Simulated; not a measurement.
# InCl: what changed settings do

The task: vary one input for InCl at random, run each variation, and where one fails, undo its changes one group at a time.

Program: an electronic-structure code. Level of theory: DFT PBE, scalar-relativistic, plane waves, PAW for the reference; the trials change it, as their inputs show. These are calculated values, not measurements.

7 further runs of the same task are left out: 7 set aside as unsound or not needed.

## Step 1: The starting structure

The structure is orthorhombic, space group Cmcm (No. 63). The conventional cell has a = 4.327 Å, b = 12.215 Å, c = 4.434 Å, α = 90.00°, β = 90.00°, γ = 90.00°. In (site symmetry m2m) is surrounded by 5 Cl at 2.82 to 3.16 Å. Around Cl (site symmetry m2m) lie 5 In at 2.82 to 3.16 Å.

Coordinates:

```cif
data_structure
_symmetry_space_group_name_H-M 'Cmcm'
_symmetry_Int_Tables_number 63
_cell_length_a 4.3269
_cell_length_b 12.2153
_cell_length_c 4.4337
_cell_angle_alpha 90.000
_cell_angle_beta 90.000
_cell_angle_gamma 90.000
_cell_volume 234.34
loop_
_atom_site_label
_atom_site_type_symbol
_atom_site_symmetry_multiplicity
_atom_site_Wyckoff_symbol
_atom_site_fract_x
_atom_site_fract_y
_atom_site_fract_z
_atom_site_occupancy
In1 In 4 c 0.00000 0.60970 0.75000 1
Cl1 Cl 4 c 0.50000 0.65957 0.25000 1
```

The structure comes from the Materials Project (structure only); it is used as listed.

## Step 2: The reference input

input.yaml reads:

```yaml
crystal:
  lattice:
    - [2.1634359869, -6.1076366535, 0.0]
    - [2.1634359869, 6.1076366535, 0.0]
    - [0.0, 0.0, 4.43369647]
  atoms:
    - { symbol: In, position: [0.39030126, 0.60969874, 0.75] }
    - { symbol: In, position: [0.60969874, 0.39030126, 0.25] }
    - { symbol: Cl, position: [0.8404269, 0.1595731, 0.25] }
    - { symbol: Cl, position: [0.1595731, 0.8404269, 0.75] }
basis:
  ecutwfc: 420
kpoints:
  mp_grid: { grid: [4, 4, 4] }
hamiltonian:
  xc: pbe
scf:
  occupations: { method: gaussian, width: 0.1 }
output:
  forces: true
  stress: true
  eigenvalues: true
```

It was run beforehand and gave: -3339.5038 eV/atom at zero smearing, pressure 1.11 GPa, largest force 0.127 eV/Å, gap on the mesh 1.41 eV, in 6 SCF cycles and 5.9 s.

The inputs are trials, many of them unsound on purpose. Their numbers show the effect of the settings and aren't properties of the material. Energies are extrapolated to zero smearing. Many trials also carry a cap on SCF cycles, which stays when other changes are undone.

## Step 3: Trial 1

input.yaml: that of step 2 with these lines changed.

```diff
@@ -12,11 +12,13 @@
   ecutwfc: 420
+  ecutrho_ratio: -4
 kpoints:
-  mp_grid: { grid: [4, 4, 4] }
+  mp_grid: { grid: [2, 4, 4] }
 hamiltonian:
-  xc: pbe
+  xc: pbesol
 scf:
   occupations: { method: gaussian, width: 0.1 }
+  max_iter: 56
 output:
   forces: true
-  stress: true
+  stress: false
   eigenvalues: true
```

Run with:

```sh
> dft run input.yaml --threads 1 --pin off --max-ram 1331MiB --backend cpu --events-out ev --progress --plain --runs-dir out
```

Log:

```text
Error: YAML parse error: error: line 13 column 18: invalid u32
  --> <input>:13:18
   |
11 | basis:
12 |   ecutwfc: 420
13 |   ecutrho_ratio: -4
   |                  ^ invalid u32
14 | kpoints:
15 |   mp_grid: { grid: [2, 4, 4] }
   |
```

Run time: 0.03 s. Hardware: 1 thread, shared host; peak memory 0.05 GiB.

The program refuses the input.

## Step 4: Trial 1, with the density cutoff set back

input.yaml: that of step 3 with these lines changed.

```diff
@@ -12,3 +12,2 @@
   ecutwfc: 420
-  ecutrho_ratio: -4
 kpoints:
```

Run with:

```sh
> dft run input.yaml --threads 1 --pin off --max-ram 1331MiB --backend cpu --events-out ev --progress --plain --runs-dir out
```

Log (excerpt; [...] marks lines left out):

```text
Warning: crystal.symmetry: narrowed to the stabiliser of the k-point mesh — unitary ops 8 → 4; excluded 4 operations that carry a point of the 2×4×4 mesh (shift [0, 0, 0]) off the mesh (the run samples exactly the mesh kpoints.mp_grid names, as under crystal.symmetry.detect: false, and [...]
Warning: RAYON_NUM_THREADS=1 ignored (pool sized by the plan → 1); use --threads N
[...]
Pseudopotentials: kind: paw
Pseudopotential: In, paw, valence charge 13, recommended cutoff 420 eV (normal), In.paw
Pseudopotential: Cl, paw, valence charge 7, recommended cutoff 420 eV (normal), Cl.paw
Functional definition: PBEsol
[...]
Crystal: 4 atoms, lattice volume = 117.169 Å³
Basis set: ecut = 420 eV, 2269 PW (Γ), exchange–correlation on 90×90×60 points (8 copies of the dense FFT grid, shifted against one another)
Bands: 24, of which v1, the nominal top of the filled ones, is band 20 counted from 1 (19 counted from 0)
Symmetry: 4 space group operations
k-points: 18 of 32
[...]
SCF iter   1: F=—  HF=-13175.501013 eV  |F-HF|=—  |Δ(HF+E_count)|=         —  Δρ=4.49e-3  dr2=3.70e-2  ethr=1.77e-3  ⟨swp⟩=6.0  Hψ=1872  notcnv=0
[...]
SCF iter   7: F=-13175.486428 eV  HF=-13175.486428 eV  |F-HF|=1.72e-9  |Δ(HF+E_count)|=   1.13e-7  Δρ=2.43e-6  dr2=6.44e-9  ethr=2.50e-10  ⟨swp⟩=5.2  Hψ=1626  notcnv=0
[...]
SCF converged after 7 iterations
Free energy (F): -13175.486428 eV
[...]
E sigma→0 (E₀):  -13175.486428 eV
Fermi energy:    5.884537 eV
[...]
--- Forces (eV/Å), atoms counted from 1 ---
  atom   1  In    -0.00783934     0.06819015     0.00000000
  atom   2  In     0.00783934    -0.06819015     0.00000000
  atom   3  Cl    -0.00187382    -0.04406489     0.00000000
  atom   4  Cl     0.00187382     0.04406489     0.00000000
[...]
--- Band table (eV; the first three rows and the last of 18) ---
  k-point 0: bands = ["-10.0445", "-9.8001", "-8.7284", "-8.7163", "-8.6838", "-8.6693", "-8.6561", "-8.6477", "-8.6298", "-8.6283", "-8.5606", "-8.4220", "0.4848", "0.8646", "1.0579", "1.4473", "1.7070", "2.2669", "2.3410", "4.2034", "8.6189", "9.3591", "9.3849", "10.0188"]
[...]
```

Wall time 3.8 s (1 thread of an x86-64 CPU, shared host); peak memory 0.5 GiB.

The run converges in 7 SCF iterations on 18 irreducible k-points: largest force 0.069 eV/Å, gap between the k-points 1.51 eV. It warns that the mesh lowers the symmetry.

## Step 5: Trial 2

input.yaml: that of step 2 with these lines changed.

```diff
@@ -2,5 +2,5 @@
   lattice:
-    - [2.1634359869, -6.1076366535, 0.0]
-    - [2.1634359869, 6.1076366535, 0.0]
-    - [0.0, 0.0, 4.43369647]
+    - [2.0541649018, -5.7991514067, 0.0]
+    - [2.0541649018, 5.7991514067, 0.0]
+    - [0.0, 0.0, 4.2097587953]
   atoms:
@@ -11,3 +11,3 @@
 basis:
-  ecutwfc: 420
+  ecutwfc: 200
 kpoints:
@@ -18,2 +18,3 @@
   occupations: { method: gaussian, width: 0.1 }
+  n_extra_bands: 12
 output:
```

Run with:

```sh
> dft run input.yaml --threads 1 --pin off --max-ram 1331MiB --backend cpu --events-out ev --progress --plain --runs-dir out
```

Log:

```text
Warning: basis.ecutwfc = 200 eV is below the records' recommended 420 eV, and the density's cutoff is lower with it unless basis.ecutrho_ratio is high enough to keep the records' density cutoff: compare with a run at a higher cutoff
Warning: RAYON_NUM_THREADS=1 ignored (pool sized by the plan → 1); use --threads N
scf.n_extra_bands = 12 over 20 filled bands (N_el = 40.0): the run solves 32 bands
Engine: dft, x86_64-unknown-linux-gnu
Pseudopotentials: kind: paw
Pseudopotential: In, paw, valence charge 13, recommended cutoff 420 eV (normal), In.paw
Pseudopotential: Cl, paw, valence charge 7, recommended cutoff 420 eV (normal), Cl.paw
Functional definition: PBE
  parameter kappa = 0.804
  parameter beta = 0.06672455060314922
  exchange = pbe_x(kappa = kappa, mu = beta*pi^2/3)
  correlation = pbe_c(beta = beta)
Crystal: 4 atoms, lattice volume = 100.297 Å³
Basis set: ecut = 200 eV, 645 PW (Γ), exchange–correlation on 60×60×40 points (8 copies of the dense FFT grid, shifted against one another)
Bands: 32, of which v1, the nominal top of the filled ones, is band 20 counted from 1 (19 counted from 0)
Symmetry: 8 space group operations
Space group: Cmcm (ITA 63), of the structure as read, at distance tolerance 4.6e-5 Å
k-points: 21 of 64
Non-local potential: In, projectors of the file, l = 0: 2, l = 1: 2, l = 2: 2, l = 3: 2
Non-local potential: Cl, projectors of the file, l = 0: 2, l = 1: 2, l = 2: 2
PAW form: soft (Blöchl's): semilocal exchange-correlation on the pseudo side does not see the compensation charge
PAW one-centre angular grid: In, 590 points (default); XC on 64 Gauss nodes
PAW one-centre angular grid: Cl, 110 points (default); XC on 64 Gauss nodes
Initial density: superposition of atomic densities (neutral atoms: chi_scale 0, normalization atom), corrected by the library's trained network
Initial wavefunctions: pseudopotential atomic-orbital guess
Functional: x = pbe(κ = 0.804, μ = 0.2195149727645171), c = pbe(β = 0.06672455060314922)
SCF iter   1: F=—  HF=-13342.285635 eV  |F-HF|=—  |Δ(HF+E_count)|=         —  Δρ=6.54e-2  dr2=1.96e0  ethr=1.77e-3  ⟨swp⟩=6.6  Hψ=3374  notcnv=0  defer=32
preconditioner: auto → Resta (q_TF=auto, 2.341 Å⁻¹)  ε∞=3.0  [insulator: Δε(μ)=0.848 eV  Ē_g=16.726 eV  σ=0.100 eV  W_gap=1.00  n_scr=26 (ndim 8)  ℏωp=23.5 eV  f_vac=0.003  D(μ)=0.00/eV (n_scr^D=0)  ε∞_Penn≈3.0]
SCF iter   2: F=—  HF=-13341.244868 eV  |F-HF|=—  |Δ(HF+E_count)|=    1.04e0  Δρ=2.36e-2  dr2=1.90e-1  ethr=1.77e-3  ⟨swp⟩=2.0  Hψ=1350  notcnv=0  defer=120
SCF iter   3: F=—  HF=-13341.164699 eV  |F-HF|=—  |Δ(HF+E_count)|=   8.02e-2  Δρ=4.42e-3  dr2=8.68e-3  ethr=4.74e-4  ⟨swp⟩=2.0  Hψ=1071  notcnv=0  defer=120
SCF iter   4: F=—  HF=-13341.165473 eV  |F-HF|=—  |Δ(HF+E_count)|=   7.75e-4  Δρ=4.29e-4  dr2=2.02e-4  ethr=2.17e-5  ⟨swp⟩=2.0  Hψ=718  notcnv=0  defer=120
SCF iter   5: F=—  HF=-13341.165407 eV  |F-HF|=—  |Δ(HF+E_count)|=   6.59e-5  Δρ=7.96e-5  dr2=5.87e-6  ethr=5.06e-7  ⟨swp⟩=2.2  Hψ=923  notcnv=0  defer=120
SCF iter   6: F=—  HF=-13341.165173 eV  |F-HF|=—  |Δ(HF+E_count)|=   2.34e-4  Δρ=2.62e-5  dr2=5.12e-7  ethr=1.47e-8  ⟨swp⟩=2.0  Hψ=1071  notcnv=0  defer=120
SCF iter   7: F=-13341.165174 eV  HF=-13341.165174 eV  |F-HF|=6.80e-9  |Δ(HF+E_count)|=   7.79e-8  Δρ=4.79e-6  dr2=3.24e-8  ethr=2.50e-10  ⟨swp⟩=9.1  Hψ=3156  notcnv=0
SCF 1 converged in 7 iterations: F = -13341.165174 eV  dr2 = 3.24e-8
SCF converged after 7 iterations
Free energy (F): -13341.165174 eV
Harris-Foulkes:  -13341.165174 eV  (|F-HF|=6.80e-9)
Internal energy: -13341.165174 eV  (E = F + TS)
E sigma→0 (E₀):  -13341.165174 eV
Fermi energy:    8.219221 eV
--- Per-component energies (eV) ---
  E_band       = -130.764656
  E_kinetic    = 869.708249
  E_local      = -2783.963802  (includes V_loc(G=0)·N_el)
  E_nonlocal   = 723.324855
  E_hartree    = 1041.228479
  E_xc         = -662.952360
  E_vxc        = -463.507518  (∫ρ·V_xc dr)
  E_paw        = -9591.402551  (= ΣΔE_a)
  E_vpaw       = -558.793278  (= ΣTr[D̂ρ^β])
  E_aug_tail   = 0.006718  (compensation charges beyond the density's cutoff)
  E_ewald      = -2937.114764
  E_smearing   = -0.000000  (= −TS)
  E_closure    = 0.000000  (closes the sum)
  Σ components = -13341.165174   (vs F -13341.165174, Δ=0.00e0)
--- Forces (eV/Å), atoms counted from 1 ---
  atom   1  In     0.00000000    -0.81797148    -0.00000000
  atom   2  In     0.00000000     0.81797148     0.00000000
  atom   3  Cl     0.00000000    -0.44725787    -0.00000000
  atom   4  Cl     0.00000000     0.44725787     0.00000000
  max |Σ_I F_I| component: 0.00e0 eV/Å
--- Stress (GPa, compression-positive) ---
        7.200263      -0.000000       0.000000
       -0.000000       9.159862       0.000000
        0.000000       0.000000       6.378465
  P = ⅓ Tr σ = 7.5795 GPa (75.795 kbar)
--- Band table (eV; the first three rows and the last of 21) ---
  k-point 0: bands = ["-8.9065", "-8.6322", "-7.7543", "-7.7236", "-7.7165", "-7.7111", "-7.7030", "-7.5798", "-7.5734", "-7.4943", "-7.3766", "-7.1176", "1.8703", "2.3377", "2.7728", "2.7762", "3.1000", "3.7933", "3.8898", "6.3609", "11.2402", "11.9160", "11.9270", "12.1042", "13.9062", "14.1977", "14.5249", "14.8076", "15.4746", "17.0533", "17.2790", "17.3509"]
  k-point 1: bands = ["-8.7903", "-8.5860", "-7.7144", "-7.7030", "-7.6791", "-7.6646", "-7.6538", "-7.6409", "-7.5499", "-7.5327", "-7.4491", "-7.1405", "1.3896", "1.7369", "2.2507", "3.3413", "3.3820", "3.8913", "4.9811", "6.4905", "10.0745", "11.3576", "11.5224", "11.8626", "12.8902", "13.2295", "14.5889", "15.5387", "17.1206", "17.6826", "17.6954", "17.9983"]
  k-point 2: bands = ["-8.6269", "-8.6269", "-7.6910", "-7.6910", "-7.5885", "-7.5885", "-7.5809", "-7.5809", "-7.5199", "-7.5199", "-7.2822", "-7.2822", "1.0249", "1.0249", "3.0499", "3.0499", "3.8057", "3.8057", "6.1706", "6.1706", "9.6503", "9.6503", "11.3093", "11.3093", "12.7522", "12.7522", "17.0649", "17.0649", "17.6764", "17.6764", "18.6530", "18.6530"]
  k-point 20: bands = ["-8.5898", "-8.5898", "-7.8347", "-7.8347", "-7.7603", "-7.7603", "-7.7283", "-7.7283", "-7.6013", "-7.6013", "-7.5251", "-7.5251", "0.5707", "0.5707", "3.7544", "3.7544", "3.9022", "3.9022", "6.1520", "6.1520", "9.4479", "9.4479", "11.7631", "11.7631", "12.2319", "12.2319", "15.7925", "15.7925", "16.3078", "16.3078", "17.5177", "17.5177"]
```

Wall time 2.8 s (1 thread of an x86-64 CPU, shared host); peak memory 0.44 GiB.

The run converges in 7 SCF iterations on 21 irreducible k-points: energy 4.21 eV per atom above the reference, pressure 7.58 GPa, largest force 0.818 eV/Å, gap between the k-points 1.02 eV. It warns that the cutoff lies under the recommended one.

## Step 6: Trial 3

input.yaml: that of step 2 with these lines changed.

```diff
@@ -11,5 +11,5 @@
 basis:
-  ecutwfc: 420
+  ecutwfc: 270
 kpoints:
-  mp_grid: { grid: [4, 4, 4] }
+  mp_grid: { kspacing: 1.4 }
 hamiltonian:
```

Run with:

```sh
> dft run input.yaml --threads 1 --pin off --max-ram 1331MiB --backend cpu --events-out ev --progress --plain --runs-dir out
```

Log:

```text
Warning: basis.ecutwfc = 270 eV is below the records' recommended 420 eV, and the density's cutoff is lower with it unless basis.ecutrho_ratio is high enough to keep the records' density cutoff: compare with a run at a higher cutoff
Warning: RAYON_NUM_THREADS=1 ignored (pool sized by the plan → 1); use --threads N
Engine: dft, x86_64-unknown-linux-gnu
Pseudopotentials: kind: paw
Pseudopotential: In, paw, valence charge 13, recommended cutoff 420 eV (normal), In.paw
Pseudopotential: Cl, paw, valence charge 7, recommended cutoff 420 eV (normal), Cl.paw
Functional definition: PBE
  parameter kappa = 0.804
  parameter beta = 0.06672455060314922
  exchange = pbe_x(kappa = kappa, mu = beta*pi^2/3)
  correlation = pbe_c(beta = beta)
Crystal: 4 atoms, lattice volume = 117.169 Å³
Basis set: ecut = 270 eV, 1183 PW (Γ), exchange–correlation on 72×72×48 points (8 copies of the dense FFT grid, shifted against one another)
Bands: 24, of which v1, the nominal top of the filled ones, is band 20 counted from 1 (19 counted from 0)
Symmetry: 8 space group operations
Space group: Cmcm (ITA 63), of the structure as read, at distance tolerance 4.9e-5 Å
k-points: 6 of 8
Non-local potential: In, projectors of the file, l = 0: 2, l = 1: 2, l = 2: 2, l = 3: 2
Non-local potential: Cl, projectors of the file, l = 0: 2, l = 1: 2, l = 2: 2
PAW form: soft (Blöchl's): semilocal exchange-correlation on the pseudo side does not see the compensation charge
PAW one-centre angular grid: In, 590 points (default); XC on 64 Gauss nodes
PAW one-centre angular grid: Cl, 110 points (default); XC on 64 Gauss nodes
Initial density: superposition of atomic densities (neutral atoms: chi_scale 0, normalization atom), corrected by the library's trained network
Initial wavefunctions: pseudopotential atomic-orbital guess
Functional: x = pbe(κ = 0.804, μ = 0.2195149727645171), c = pbe(β = 0.06672455060314922)
SCF iter   1: F=—  HF=-13357.237850 eV  |F-HF|=—  |Δ(HF+E_count)|=         —  Δρ=7.08e-3  dr2=2.15e-2  ethr=1.77e-3  ⟨swp⟩=5.7  Hψ=609  notcnv=0
preconditioner: auto → Resta (q_TF=auto, 2.281 Å⁻¹)  ε∞=3.8  [insulator: Δε(μ)=1.687 eV  Ē_g=13.034 eV  σ=0.100 eV  W_gap=1.00  n_scr=26 (ndim 8)  ℏωp=21.7 eV  f_vac=0.019  D(μ)=0.00/eV (n_scr^D=0)  ε∞_Penn≈3.8]
SCF iter   2: F=—  HF=-13357.227990 eV  |F-HF|=—  |Δ(HF+E_count)|=   9.86e-3  Δρ=2.69e-3  dr2=2.26e-3  ethr=5.38e-5  ⟨swp⟩=2.0  Hψ=284  notcnv=0
SCF iter   3: F=—  HF=-13357.228467 eV  |F-HF|=—  |Δ(HF+E_count)|=   4.76e-4  Δρ=7.15e-4  dr2=2.66e-4  ethr=5.65e-6  ⟨swp⟩=2.2  Hψ=245  notcnv=0
SCF iter   4: F=—  HF=-13357.228616 eV  |F-HF|=—  |Δ(HF+E_count)|=   1.50e-4  Δρ=7.69e-5  dr2=7.75e-6  ethr=6.64e-7  ⟨swp⟩=2.0  Hψ=192  notcnv=0
SCF iter   5: F=—  HF=-13357.228654 eV  |F-HF|=—  |Δ(HF+E_count)|=   3.82e-5  Δρ=2.46e-5  dr2=1.04e-6  ethr=1.94e-8  ⟨swp⟩=2.0  Hψ=192  notcnv=0
SCF iter   6: F=-13357.228656 eV  HF=-13357.228656 eV  |F-HF|=6.18e-8  |Δ(HF+E_count)|=   1.25e-6  Δρ=6.33e-6  dr2=8.82e-8  ethr=2.50e-10  ⟨swp⟩=3.0  Hψ=600  notcnv=0
SCF 1 converged in 6 iterations: F = -13357.228656 eV  dr2 = 8.82e-8
SCF converged after 6 iterations
Free energy (F): -13357.228656 eV
Harris-Foulkes:  -13357.228656 eV  (|F-HF|=6.18e-8)
Internal energy: -13357.228656 eV  (E = F + TS)
E sigma→0 (E₀):  -13357.228656 eV
Fermi energy:    6.120278 eV
--- Per-component energies (eV) ---
  E_band       = -180.478815
  E_kinetic    = 807.814024
  E_local      = -3045.246582  (includes V_loc(G=0)·N_el)
  E_nonlocal   = 780.889273
  E_hartree    = 1150.906467
  E_xc         = -648.136238
  E_vxc        = -445.301773  (∫ρ·V_xc dr)
  E_paw        = -9614.690213  (= ΣΔE_a)
  E_vpaw       = -580.453080  (= ΣTr[D̂ρ^β])
  E_aug_tail   = 0.001231  (compensation charges beyond the density's cutoff)
  E_ewald      = -2788.766618
  E_smearing   = -0.000000  (= −TS)
  E_closure    = -0.000000  (closes the sum)
  Σ components = -13357.228656   (vs F -13357.228656, Δ=0.00e0)
--- Forces (eV/Å), atoms counted from 1 ---
  atom   1  In     0.00000000    -0.14455420     0.00000000
  atom   2  In    -0.00000000     0.14455420     0.00000000
  atom   3  Cl    -0.00000000     0.07239258     0.00000000
  atom   4  Cl     0.00000000    -0.07239258     0.00000000
  max |Σ_I F_I| component: 3.47e-18 eV/Å
--- Stress (GPa, compression-positive) ---
        1.949494      -0.000000       0.000000
       -0.000000       1.010177       0.000000
        0.000000       0.000000       1.030797
  P = ⅓ Tr σ = 1.3302 GPa (13.302 kbar)
--- Band table (eV; the first three rows and the last of 6) ---
  k-point 0: bands = ["-9.9261", "-9.7138", "-8.7852", "-8.7794", "-8.7365", "-8.7279", "-8.7110", "-8.7060", "-8.6856", "-8.6772", "-8.6184", "-8.4522", "0.6700", "1.0341", "1.2262", "1.5947", "1.8667", "2.4188", "2.4687", "4.3521", "8.8424", "9.5714", "9.5930", "10.3047"]
  k-point 1: bands = ["-9.7269", "-9.7269", "-8.7720", "-8.7720", "-8.7396", "-8.7396", "-8.6976", "-8.6976", "-8.6848", "-8.6848", "-8.5745", "-8.5745", "-0.0482", "-0.0482", "1.7728", "1.7728", "2.3994", "2.3994", "4.1670", "4.1670", "7.6421", "7.6421", "9.1892", "9.1892"]
  k-point 2: bands = ["-9.7154", "-9.6974", "-8.7769", "-8.7486", "-8.7407", "-8.7385", "-8.7183", "-8.7180", "-8.6826", "-8.6193", "-8.6099", "-8.5968", "-0.5893", "0.1408", "2.0967", "2.2035", "2.2860", "2.3500", "3.6952", "5.2776", "6.9630", "7.7990", "8.2860", "8.9117"]
  k-point 5: bands = ["-9.7059", "-9.7059", "-8.7507", "-8.7507", "-8.7387", "-8.7387", "-8.6983", "-8.6983", "-8.6885", "-8.6885", "-8.6435", "-8.6435", "-0.3975", "-0.3975", "2.3723", "2.3723", "2.4495", "2.4495", "4.2611", "4.2611", "7.1585", "7.1585", "9.5074", "9.5074"]
```

Wall time 1.4 s (1 thread of an x86-64 CPU, shared host); peak memory 0.43 GiB.

The run converges in 6 SCF iterations on 6 irreducible k-points: energy 197 meV per atom above the reference, pressure 1.33 GPa, largest force 0.145 eV/Å, gap between the k-points 1.69 eV. It warns that the cutoff lies under the recommended one.

## Step 7: Results

| trial | keys drawn | first outcome | set back | last run, energy against the reference (per atom) | its CPU time |
| --- | --- | --- | --- | --- | --- |
| 1 | the k-points, the outputs asked, the density cutoff, the functional | refused | the density cutoff | n/a | 3.8 s |
| 2 | the band count, the structure, the wavefunction cutoff | converged | none | 4.21 eV | 2.8 s |
| 3 | the wavefunction cutoff, the k-points | converged | none | 197 meV | 1.4 s |

Of the 3 drawn inputs in this table 2 converged at once. Energies (at zero smearing) are compared only where functional, U, dispersion, potentials, charge, fields and number of atoms are the reference's. These settings were drawn at random to show what each does; none of the numbers is a converged property of the crystal.
